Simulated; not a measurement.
**Vacancy hop by nudged elastic band: NbRh**

Input:

```yaml
crystal:
  lattice:
    - [8.939984, 0.0, 0.0]
    - [0.0, 5.576092, 0.0]
    - [0.0, 0.0, 4.765348]
  atoms:
    - { symbol: Nb, position: [0.12517276, -0.0027048, 0.18064768] }
    - { symbol: Nb, position: [0.37375337, 0.00477181, 0.81482777] }
    - { symbol: Rh, position: [0.12727389, 0.24643096, 0.67357547] }
    - { symbol: Rh, position: [0.37777675, 0.24882463, 0.32895481] }
    - { symbol: Nb, position: [0.12621498, 0.49714559, 0.18764861] }
    - { symbol: Nb, position: [0.37292013, 0.49213684, 0.82711613] }
    - { symbol: Rh, position: [0.12365321, 0.74566287, 0.6747362] }
    - { symbol: Rh, position: [0.3727346, 0.74775157, 0.33201577] }
    - { symbol: Nb, position: [0.62704608, -0.00811535, 0.18804857] }
    - { symbol: Nb, position: [0.87602211, 0.00092739, 0.81672136] }
    - { symbol: Rh, position: [0.62540521, 0.25579715, 0.68264897] }
    - { symbol: Rh, position: [0.8747863, 0.24910456, 0.33408986] }
    - { symbol: Nb, position: [0.87724467, 0.50164072, 0.81351166] }
    - { symbol: Rh, position: [0.62391319, 0.74654817, 0.67321504] }
    - { symbol: Rh, position: [0.87583848, 0.74945743, 0.33549821] }
kpoints:
  mp_grid: { grid: [2, 3, 3] }
magnetization:
  spin_polarized: false
scf:
  occupations: { method: cold, width: 0.15 }
hamiltonian:
  pseudopotentials: { kind: paw }
  xc: pbe
basis:
  ecutwfc: 420
neb:
  images: 3
  relax_end_points: true
  climbing: true
  f_tol: 0.1
  max_iterations: 40
  order_check: false
  final_atoms:
    - { symbol: Nb, position: [0.12517276, -0.0027048, 0.18064768] }
    - { symbol: Nb, position: [0.37375337, 0.00477181, 0.81482777] }
    - { symbol: Rh, position: [0.12727389, 0.24643096, 0.67357547] }
    - { symbol: Rh, position: [0.37777675, 0.24882463, 0.32895481] }
    - { symbol: Nb, position: [0.12621498, 0.49714559, 0.18764861] }
    - { symbol: Nb, position: [0.62614298, 0.49768362, 1.17760465] }
    - { symbol: Rh, position: [0.12365321, 0.74566287, 0.6747362] }
    - { symbol: Rh, position: [0.3727346, 0.74775157, 0.33201577] }
    - { symbol: Nb, position: [0.62704608, -0.00811535, 0.18804857] }
    - { symbol: Nb, position: [0.87602211, 0.00092739, 0.81672136] }
    - { symbol: Rh, position: [0.62540521, 0.25579715, 0.68264897] }
    - { symbol: Rh, position: [0.8747863, 0.24910456, 0.33408986] }
    - { symbol: Nb, position: [0.87724467, 0.50164072, 0.81351166] }
    - { symbol: Rh, position: [0.62391319, 0.74654817, 0.67321504] }
    - { symbol: Rh, position: [0.87583848, 0.74945743, 0.33549821] }
```

The command:

```bash
dft run input.yaml --threads 4 --pin off --max-ram 8192MiB --backend cpu --events-out ev --progress --plain --runs-dir out
```

Origin of the cell: a database entry, scaled a little.

The cell is 2×2×1 cells of NbRh with one Nb taken out; atom 6 (Nb) hops into the empty site, 2.81 Å away before the end points are relaxed. All atoms were shaken by about 0.02 Å first.

Output (shortened):

```
Warning: neb: disabling space-group detection — the band's intermediate images generally break the endpoint symmetry, so no spatial operation reduces the k-mesh or symmetrises the density, ex […]
Pseudopotentials: kind: paw
Pseudopotential: Nb, paw, valence charge 13, recommended cutoff 420 eV (normal), Nb.paw
Pseudopotential: Rh, paw, valence charge 17, recommended cutoff 420 eV (normal), Rh.paw
Functional definition: PBE
  exchange = pbe_x(kappa = kappa, mu = beta*pi^2/3)
  correlation = pbe_c(beta = beta)
parallel-image band execution: 3 concurrent image workers
NEB image 0
Crystal: 15 atoms, lattice volume = 237.553 Å³
Basis set: ecut = 420 eV, 4637 PW (Γ), exchange–correlation on 120×80×64 points (8 copies of the dense FFT grid, shifted against one another)
Bands: 137, of which v1, the nominal top of the filled ones, is band 114 counted from 1 (113 counted from 0)
[… 6 lines left out …]
Initial density: superposition of atomic densities (neutral atoms: chi_scale 0, normalization atom), corrected by the library's trained network
Functional: x = pbe(κ = 0.804, μ = 0.219515), c = pbe(β = 0.066725)
SCF iter   1: F=—  HF=-83092.629392 eV  Δρ=1.29e-2  dr2=1.29e0
SCF iter   2: F=—  HF=-83092.568437 eV  S|Δr|=    0.00e0  Δρ=6.30e-3  dr2=3.96e-1
SCF iter   3: F=—  HF=-83092.544425 eV  S|Δr|=    0.00e0  Δρ=1.23e-3  dr2=1.46e-2
[… 3 lines left out …]
SCF iter   7: F=—  HF=-83092.542841 eV  S|Δr|=    0.00e0  Δρ=2.58e-5  dr2=2.70e-6
SCF iter   8: F=—  HF=-83092.542842 eV  S|Δr|=    0.00e0  Δρ=1.08e-5  dr2=1.88e-7
SCF iter   9: F=-83092.542842 eV  HF=-83092.542842 eV  S|Δr|=    0.00e0  Δρ=3.24e-6  dr2=2.37e-8
NEB iter   1: max|band force component| = 1.822e0 eV/Å  barrier→ = 1.6819 eV  barrier← = 1.6819 eV  Δτ_max = 0.1576 Å  (47 SCF iters)
NEB iter   2: max|band force component| = 5.737e-1 eV/Å  barrier→ = 0.7625 eV  barrier← = 0.7625 eV  Δτ_max = 0.0689 Å  (27 SCF iters)
NEB iter   3: max|band force component| = 2.336e-1 eV/Å  barrier→ = 0.6441 eV  barrier← = 0.6440 eV  CI = image 2  Δτ_max = 0.1964 Å  (24 SCF iters)
NEB iter   4: max|band force component| = 4.807e-1 eV/Å  barrier→ = 0.6035 eV  barrier← = 0.6034 eV  CI = image 2  Δτ_max = 0.1000 Å  (27 SCF iters)
NEB iter   5: max|band force component| = 3.098e-1 eV/Å  barrier→ = 0.5426 eV  barrier← = 0.5426 eV  CI = image 2  Δτ_max = 0.0428 Å  (24 SCF iters)
NEB iter   6: max|band force component| = 1.087e-1 eV/Å  barrier→ = 0.5268 eV  barrier← = 0.5267 eV  CI = image 2  Δτ_max = 0.0331 Å  (23 SCF iters)
NEB iter   7: max|band force component| = 4.114e-2 eV/Å  barrier→ = 0.5248 eV  barrier← = 0.5247 eV  CI = image 2  Δτ_max = 0.0000 Å  (21 SCF iters)
--- NEB band (5 images, 7 band iterations, 193 SCF iterations, 91 more in tests of the images' electronic states and relaxations of end points) ---
  forward barrier  = 0.524787 eV
  backward barrier = 0.524727 eV
  lagrangian_above_aufbau_ev (what the smearing adds, to first order; not taken off the barriers): saddle image +0.004403 eV, end points -0.018748 and -0.019126 eV
  climbing image's point = of an order that was not read
  energies are F+E_penalty+E_count in eV, relative to image 0
  image     s (Å)  Δ vs image 0  max|band force component| (eV/Å)
      0    0.0000      0.000000                                 —
      1    0.7463      0.125881                          3.865e-2
  *   2    1.4929      0.524787                          2.443e-2
      3    2.2417      0.123306                          4.114e-2
      4    2.9902      0.000060                                 —
```

The converged band:

```json
{"image": "0", "path over all atoms (Å)": "0.00", "ΔF (eV)": "0.000", "Nb x": "3.46", "y": "2.78", "z (Å)": "4.01"}
{"image": "1", "path over all atoms (Å)": "0.75", "ΔF (eV)": "0.126", "Nb x": "3.93", "y": "2.78", "z (Å)": "4.31"}
{"image": "2", "path over all atoms (Å)": "1.49", "ΔF (eV)": "0.525", "Nb x": "4.47", "y": "2.78", "z (Å)": "4.78"}
{"image": "3", "path over all atoms (Å)": "2.24", "ΔF (eV)": "0.123", "Nb x": "5.02", "y": "2.78", "z (Å)": "5.25"}
{"image": "4", "path over all atoms (Å)": "2.99", "ΔF (eV)": "0.000", "Nb x": "5.49", "y": "2.78", "z (Å)": "5.55"}
```

Relaxed start, forces in eV/Å:

```xyz
15
Lattice="8.940 0.000 0.000 0.000 5.576 0.000 0.000 0.000 4.765" Properties=species:S:1:pos:R:3:forces:R:3 pbc="T T T" image=0
Nb    1.120   -0.009    0.937   -0.001    0.001    0.005
Nb    3.361   -0.009    3.791   -0.003    0.000    0.001
Rh    1.122    1.421    3.322    0.001   -0.002    0.000
Rh    3.419    1.411    1.481   -0.003   -0.001    0.000
Nb    1.118    2.779    1.000    0.000    0.000    0.003
Nb    3.463    2.779    4.010    0.001    0.001   -0.004
Rh    1.122    4.137    3.322    0.000    0.001    0.001
Rh    3.419    4.147    1.481   -0.002    0.001    0.000
Nb    5.589   -0.009    0.943    0.000   -0.001   -0.001
Nb    7.822   -0.009    3.789    0.002    0.001    0.001
Rh    5.591    1.412    3.215   -0.001    0.001   -0.001
Rh    7.759    1.410    1.479    0.003    0.000    0.000
Nb    7.720    2.779    4.007    0.001    0.000   -0.004
Rh    5.591    4.146    3.215    0.000   -0.002    0.000
Rh    7.759    4.147    1.479    0.003    0.000    0.000
```

Highest image (2), forces in eV/Å:

```xyz
15
Lattice="8.940 0.000 0.000 0.000 5.576 0.000 0.000 0.000 4.765" Properties=species:S:1:pos:R:3:forces:R:3 pbc="T T T" image=2
Nb    1.034   -0.008    1.010    0.012    0.000    0.001
Nb    3.220   -0.008    4.004    0.012    0.000   -0.024
Rh    1.116    1.449    3.308    0.007    0.000    0.011
Rh    3.324    1.360    1.715    0.000    0.003    0.009
Nb    1.354    2.780    0.749   -0.009    0.000   -0.010
Nb    4.474    2.780    4.778    0.000    0.000    0.001
Rh    1.116    4.111    3.308    0.007    0.000    0.011
Rh    3.324    4.200    1.715    0.000   -0.003    0.009
Nb    5.727   -0.008    0.786   -0.012    0.000    0.024
Nb    7.913   -0.008    3.780   -0.013    0.000   -0.002
Rh    5.623    1.360    3.075    0.000    0.002   -0.009
Rh    7.832    1.449    1.481   -0.007   -0.001   -0.010
Nb    7.593    2.780    4.040    0.010    0.000    0.008
Rh    5.623    4.200    3.075    0.000   -0.003   -0.009
Rh    7.832    4.111    1.481   -0.007    0.001   -0.010
```

Relaxed end, forces in eV/Å:

```xyz
15
Lattice="8.940 0.000 0.000 0.000 5.576 0.000 0.000 0.000 4.765" Properties=species:S:1:pos:R:3:forces:R:3 pbc="T T T" image=4
Nb    1.127   -0.007    1.002    0.005    0.000   -0.012
Nb    3.358   -0.007    3.845    0.001    0.001    0.005
Rh    1.188    1.412    3.310    0.006   -0.001    0.005
Rh    3.357    1.415    1.575    0.000   -0.004   -0.002
Nb    1.225    2.781    0.783    0.007    0.001   -0.001
Nb    5.488    2.781    5.546   -0.009    0.000    0.000
Rh    1.188    4.150    3.311    0.005    0.001    0.005
Rh    3.357    4.146    1.575    0.000    0.004   -0.003
Nb    5.585   -0.007    1.001   -0.003    0.000   -0.013
Nb    7.828   -0.007    3.852    0.000    0.000    0.012
Rh    5.529    1.412    3.309   -0.006   -0.001    0.005
Rh    7.826    1.422    1.468    0.000    0.008   -0.001
Nb    7.829    2.782    3.788   -0.001   -0.002   -0.003
Rh    5.529    4.150    3.309   -0.005    0.001    0.004
Rh    7.826    4.140    1.468    0.001   -0.008   -0.002
```

Barrier of this path: 0.52 eV forwards, 0.52 eV backwards, after 7 band iterations.

Caveats: no moments, though an odd count or open d shells may carry them; the k mesh is coarse if the cell is a metal; a small cell with a neutral vacancy and no spin, whose shape can make like sites unlike; the cell is held at a rescaled volume, and strain moves barriers; the hop was drawn among near neighbours and need not be the easiest path; few images and a loose tolerance, and neither the top nor the ends were tested for their order.

It ran for 5.4 min on 4 threads of Intel(R) Xeon(R) Platinum 8175M CPU @ 2.50GHz (Skylake/Cascade Lake), on a shared host, peak memory 1.8 GiB, from the program's own first density.
